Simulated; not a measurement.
**Response of EuCd to small distortions**

```
CELL_PARAMETERS angstrom
3.91685 0.00000 0.00000
0.00000 3.91685 0.00000
0.00000 0.00000 3.91685
ATOMIC_POSITIONS crystal
Eu 0.50000 0.50000 0.50000
Cd 0.00000 0.00000 0.00000
```

Atoms are numbered in the order listed.

The cell is the one relaxed in the Materials Project (mp-580236), not relaxed further here; entries there can be hypothetical.

Semilocal functionals without a Hubbard term describe localised f shells poorly; where the shell is localised, the real material differs.

Other magnetic orders may lie lower; this is the state that the run reached.

No spin–orbit coupling, which matters for the heavy atoms here.

Method: DFT, LDA, all-electron PAW with datasets made for the crystal, scalar-relativistic.

The runs use a Γ-centred 11×11×11 k mesh, Fermi–Dirac smearing of 0.05 eV, cutoff 280 eV (chosen by the program for this cell), spin-polarised from start moments Eu1 7 μB.

The unchanged cell is at -3.87 GPa.

In a metal, stresses and small energies carry noise from the k mesh.

x, y and z are the Cartesian axes of the cell as listed; fractional coordinates follow a strain, and an engineering shear is twice the off-diagonal strain component.

(1) With this change (xy engineering shear strain of -2 %), what becomes of the energy and stress and moment?

## Answers

(1) Energy change under 1 meV/atom; stress change (xx, yy, zz, yz, xz, xy) 0.01, 0.01, 0.02, 0.00, 0.00, 0.49 GPa, compression positive; moment 7.04 → 7.04 μB.

Run times: of two timed runs behind this (inputs of 2 atoms), the shorter needed 72 s of wall time and the longer 15 min, on one thread (processor not recorded). Launch command of the longer: `dft run input.yaml --threads 1 --pin off --max-ram 3072MiB --backend cpu --events-out ev --progress --plain --runs-dir out`. The program was a development build.
